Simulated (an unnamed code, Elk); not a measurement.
# Core levels of TePb

```
Te Pb
1.0
     0.00000    3.22700    3.22700
     3.22700    0.00000    3.22700
     3.22700    3.22700    0.00000
Te Pb
1 1
Direct
  0.50000 0.50000 0.50000
  0.00000 0.00000 0.00000
```

Atom numbers follow the list: Te1, Pb2.

The cell is COD entry 9008696, as deposited and not checked against the literature; nothing was relaxed.

Computed with Elk 11.2.3 with local patches, DFT, PBE, all-electron APW+lo, Dirac cores, scalar-relativistic bands.

The runs use a Γ-centred 8×8×8 k mesh, Fermi–Dirac smearing of 0.0272 eV, R·Kmax = 8 on the mean sphere radius, lmax = 10, no spin polarisation; the unnamed code's LAPW agrees with Elk's plain run of this crystal within 0.15 eV in the gap (where the two part, Elk's levels and gaps are left out).

Levels are Kohn–Sham eigenvalues in eV below the valence-band top. Cores are solved by the Dirac equation on point nuclei, without Breit or QED terms; the bands are scalar-relativistic. These are initial-state values: measured binding energies are usually larger (except deep s levels of the heaviest atoms), while splittings and shifts carry over better.

Te1 (sphere radius 2.60 bohr, 49.97 e inside): 1s 31601.6, 2s 4840.0, 2p1/2 4534.2, 2p3/2 4259.7, 3s 958.84, 3p1/2 833.15, 3p3/2 781.99, 3d3/2 560.38, 3d5/2 549.68, 4s 158.77, 4p1/2 115.59, 4p3/2 105.88
Pb2 (sphere radius 2.80 bohr, 80.22 e inside): 1s 87977.5, 2s 15718.1, 2p1/2 15092.1, 2p3/2 12902.1, 3s 3769.3, 3p1/2 3487.3, 3p3/2 2998.6, 3d3/2 2536.2, 3d5/2 2432.2, 4s 849.88, 4p1/2 727.91, 4p3/2 608.30, 4d3/2 409.92, 4d5/2 387.60, 4f5/2 130.82, 4f7/2 125.79, 5s 139.28, 5p1/2 97.71, 5p3/2 75.37

**Question.** What are the spin–orbit splittings of the core shells of Te1?

**Answer.** 2p 274.5 eV, 3p 51.2 eV, 3d 10.7 eV, 4p 9.7 eV.

Shifts from these values (positive: deeper below the valence-band top) under changes of the run:

```
               change  Te1 1s (eV)  Te1 4p3/2 (eV)  Pb2 1s (eV)  Pb2 5p3/2 (eV)
volume scaled by 1.03        -0.11           -0.11        -0.03           -0.04
       functional LDA       -35.98               ?       -69.19           -0.17
volume scaled by 0.97        +0.12           +0.12        +0.04           +0.05
      functional AM05       -33.43           -0.26            ?           -0.07
```

**Question.** Give the missing entry: row "functional AM05", column "Pb2 1s (eV)".

**Answer.** -64.67.

**Question.** What belongs in the row "functional LDA", column "Te1 4p3/2 (eV)"?

**Answer.** -0.42.

Wall-clock times with 2 atoms in the input: unnamed code, 31 s, on one thread of Arm Neoverse N1 or Intel Xeon Platinum 8259CL (Skylake/Cascade Lake), where recorded. The times give a sense of scale. Some hosts were shared with other jobs. The unnamed code was a development build.
